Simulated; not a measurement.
# Germanium, diamond under r²SCAN: convergence with the Fermi-Dirac smearing

How small must the Fermi-Dirac smearing width be for energy and pressure to settle? The geometry was relaxed under r²SCAN beforehand and stays fixed; 7 values are run, from 0.01 to 1.0 eV. Wanted are the values from which on the energy stays within 10 and 1 meV/atom, and the pressure within 0.5 GPa, of the narrowest run. Within the series other settings stay, but some runs also write fields, which adds to their time. Spin polarisation is left out.

Program: an electronic-structure code. Level of theory: DFT r²SCAN, plane waves with PAW, scalar-relativistic. These are calculated values, not measurements.

1 further run of the same task is left out (set aside as unsound or not needed).

### 1 The system as given

It takes space group Fd-3m (No. 227, cubic). Conventional cell: a = 5.672 Å, b = 5.672 Å, c = 5.672 Å, α = 90.00°, β = 90.00°, γ = 90.00°. Ge (site symmetry -43m) is surrounded by 4 Ge at 2.46 Å.

As a file:

```
Ge
1.0
     0.00000    2.83601    2.83601
     2.83601    0.00000    2.83601
     2.83601    2.83601    0.00000
Ge
2
Cartesian
  2.8360 2.8360 2.8360
  4.2540 4.2540 4.2540
```

### 2 With a width of 0.01 eV

The run at 0.01 eV.

The input, input.yaml:

```yaml
crystal:
  lattice:
    - [0.0, 2.8360149687, 2.8360149687]
    - [2.8360149687, 0.0, 2.8360149687]
    - [2.8360149687, 2.8360149687, 0.0]
  atoms:
    - { symbol: Ge, position: [0.5, 0.5, 0.5] }
    - { symbol: Ge, position: [0.75, 0.75, 0.75] }
hamiltonian:
  xc: r2scan
  pseudopotentials:
    kind: paw
    paw:
      Ge: "pseudopotentials/Ge.paw"
basis:
  ecutwfc: 500
  fft_grid_basis: typed
kpoints:
  mp_grid: { grid: [10, 10, 10], shift: [0, 0, 0] }
magnetization:
  spin_polarized: false
scf:
  occupations: { method: fermi_dirac, width: 0.01 }
  lower_state_search: "off"
output:
  stress: true
  write_density: true
  write_potential: true
  elf: true
  volumetric_format: npy
```

Started as:

```console
> dft run input.yaml --threads 2 --pin off --max-ram 5120MiB --backend cpu --events-out ev --progress --plain --runs-dir out
```

### 3 With a width of 0.03 eV

The run at 0.03 eV.

input.yaml, as its differences from that of step 2:

```diff
@@ -22,3 +22,3 @@
 scf:
-  occupations: { method: fermi_dirac, width: 0.01 }
+  occupations: { method: fermi_dirac, width: 0.03 }
   lower_state_search: "off"
@@ -26,5 +26 @@
   stress: true
-  write_density: true
-  write_potential: true
-  elf: true
-  volumetric_format: npy
```

### 4 With a width of 0.1 eV

The run at 0.1 eV.

input.yaml, as its differences from that of step 3:

```diff
@@ -22,3 +22,3 @@
 scf:
-  occupations: { method: fermi_dirac, width: 0.03 }
+  occupations: { method: fermi_dirac, width: 0.1 }
   lower_state_search: "off"
```

### 5 With a width of 0.2 eV

The run at 0.2 eV.

input.yaml, as its differences from that of step 4:

```diff
@@ -22,3 +22,3 @@
 scf:
-  occupations: { method: fermi_dirac, width: 0.1 }
+  occupations: { method: fermi_dirac, width: 0.2 }
   lower_state_search: "off"
```

### 6 With a width of 0.3 eV

The run at 0.3 eV.

input.yaml, as its differences from that of step 5:

```diff
@@ -22,3 +22,3 @@
 scf:
-  occupations: { method: fermi_dirac, width: 0.2 }
+  occupations: { method: fermi_dirac, width: 0.3 }
   lower_state_search: "off"
```

### 7 With a width of 0.6 eV

The run at 0.6 eV.

input.yaml, as its differences from that of step 6:

```diff
@@ -22,3 +22,3 @@
 scf:
-  occupations: { method: fermi_dirac, width: 0.3 }
+  occupations: { method: fermi_dirac, width: 0.6 }
   lower_state_search: "off"
```

### 8 With a width of 1.0 eV

The run at 1.0 eV.

input.yaml, as its differences from that of step 7:

```diff
@@ -22,3 +22,3 @@
 scf:
-  occupations: { method: fermi_dirac, width: 0.6 }
+  occupations: { method: fermi_dirac, width: 1.0 }
   lower_state_search: "off"
```

(Steps that only read results are left out.)

What does the calculation give?

As calculated:

| quantity | value |
| --- | --- |
| E(σ → 0) stays within 10 meV/atom of 0.01 eV | up to 0.3 eV |
| E(σ → 0) stays within 1 meV/atom | up to 0.1 eV |
| pressure stays within 0.5 GPa | up to 0.3 eV |
| pressure at 0.01 eV | 0.10 GPa |

What this shows: The far end, 1.0 eV, lies +161.2 meV/atom and +4.5 GPa from the yardstick. The free energy F moves by -395.6 meV/atom over the range, and the estimate for σ → 0 by +161.2. While the width stays far under the gap, it changes nothing.

These are semilocal Kohn-Sham gaps, which aren't the measured quantity. Such gaps usually fall short of the measured ones.

**Sources of the measured values.**

The values are for bulk germanium in the cubic diamond structure (Fd-3m); all but the Raman line are taken from reference works and serve as general guides rather than fine tests. The room-temperature lattice constant is 0.5658 nm [5] and the density at 298 K is 5.3234 g/cm³ [6]; the two agree to within 0.1%. At room temperature the linear thermal expansion coefficient is 5.8 × 10⁻⁶ /K and the specific heat is 0.31 J/(g K) [7]. The room-temperature elastic constants are C11 = 1.289, C12 = 0.483 and C44 = 0.671, in units of 10¹² dyn/cm² [3]. Coherent inelastic neutron scattering at room temperature puts the zone-centre optical phonon at 9.02 ± 0.02 THz [1]. Micro-Raman scattering with 488 nm excitation gives 301 cm⁻¹ for the same mode in a bulk reference sample [8], which agrees within the neutron uncertainty. At X the neutron frequencies are 2.38 ± 0.02 THz (TA), 7.14 ± 0.02 THz (the degenerate LA/LO mode) and 8.17 ± 0.03 THz (TO) [1]. At L they are 1.87 ± 0.02 THz (TA), 6.63 ± 0.04 THz (LA), 7.27 ± 0.02 THz (the optical mode of L1 symmetry) and 8.55 ± 0.03 THz (TO) [1].

The fundamental gap is indirect, from Γ8 to L6, and magnetotransmission at 1.5 K gives 0.744 ± 0.001 eV [4]. The 1S indirect exciton, measured at 2.1 and 5.1 K, lies at 0.74046 ± 0.00003 eV [4], lower by the exciton binding energy of roughly 4 meV, so it is not itself the band gap. The direct gap at Γ, from magnetoabsorption, is 0.898 ± 0.001 eV at 1.5 K and 0.805 ± 0.001 eV at 293 K [4], a fall of 0.093 eV on warming. Electroreflectance at 10 K gives a valence-band spin-orbit splitting of 0.297 eV [4]. A static calculation without spin-orbit coupling misses the rise of the valence-band top by a third of this splitting, about 0.1 eV, as well as the zero-point lowering of the gaps, and both omissions make its gaps larger. The pressure coefficients are 5 × 10⁻⁶ eV cm²/kgf for the indirect gap and 12 × 10⁻⁶ eV cm²/kgf for the direct gap [9], or about 0.05 and 0.12 eV/GPa. The static dielectric constant at room temperature is 16.0 [7].

Cyclotron and magnetophonon resonance over 30–100 K give electron masses at the L minimum of 0.0807 ± 0.0008 m0 (transverse) and 1.57 ± 0.03 m0 (longitudinal) [2]. At 30 K the electron mass at Γ is 0.0380 ± 0.0005 m0 from piezomagnetoreflectance, and the split-off hole mass is 0.095 ± 0.007 m0 from piezomagnetoabsorption [2]. Cyclotron resonance at 4 K, with the field along [100], [110] and [111] in turn, gives heavy-hole masses of 0.284 ± 0.001, 0.352 ± 0.004 and 0.376 ± 0.001 m0, and light-hole masses of 0.0438 ± 0.0003, 0.0430 ± 0.0003 and 0.0426 ± 0.0002 m0 [2]. These hole masses describe orbits around the field direction, not the band curvature along it.

Sources

[1] a printed reference work, on heat capacities and phonon frequencies of group IV semiconductors
[2] a printed reference work, on effective masses and transport in group IV semiconductors
[3] a printed reference work, on silicon and semiconductor properties for mechanical sensors
[4] a printed reference work, on band gaps and excitons of Group IV semiconductors
[5] a printed reference work, on introduction to compound semiconductors and their properties
[6] a printed reference work, on unit conversions and silicon and germanium properties
[7] a printed reference work, on semiconductor property tables for germanium, silicon, gallium arsenide
[8] "Defect-free high Sn-content GeSn on insulator grown by rapid melting growth" (2016, doi:10.1038/srep38386)
[9] a printed reference work, on pressure dependence of semiconductor energy gaps

Timing: 8 timed runs behind this (inputs of 2 atoms) took 1.6 to 2.1 s of wall time each (median 1.8 s), on 2 threads of Intel Xeon 6975P-C (Granite Rapids). The hosts were shared, and the program was a development build.
